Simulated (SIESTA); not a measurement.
Crystal: SnS.

```
CELL_PARAMETERS angstrom
11.20000 0.00000 0.00000
0.00000 3.98700 0.00000
0.00000 0.00000 4.33400
ATOMIC_POSITIONS crystal
Sn 0.88060 0.75000 0.88020
Sn 0.61940 0.25000 0.38020
Sn 0.38060 0.75000 0.61980
Sn 0.11940 0.25000 0.11980
S 0.14920 0.75000 0.52070
S 0.35080 0.25000 0.02070
S 0.64920 0.75000 0.97930
S 0.85080 0.25000 0.47930
```

Program: SIESTA 5.4.2. Alike in all runs: task band structure; no spin polarisation; cell as given; k mesh 3 × 7 × 6; smearing fermi-dirac 0.05 eV; grid cutoff 500 Ry; energy shift 0.003 Ry. Hardware: 1 thread of AMD EPYC 7R43 64-Core Processor (Zen 3) (shared host).

Question: Order these runs on this cell by their wall time, lowest first.
A. level PBE; potentials or basis PseudoDojo 0.4 standard (PBE files), TZDP (energy shift 0.003 Ry; two zetas on semicore shells)
B. level PBE; potentials or basis PseudoDojo 0.4 standard (PBE files), SZ (energy shift 0.003 Ry)
C. level PBEsol; potentials or basis PseudoDojo 0.4 standard (PBEsol files), DZP (energy shift 0.003 Ry; two zetas on semicore shells)

Answer: B (39 s), C (150 s), A (310 s).

Caveats: the basis has no polarisation orbitals (some runs).
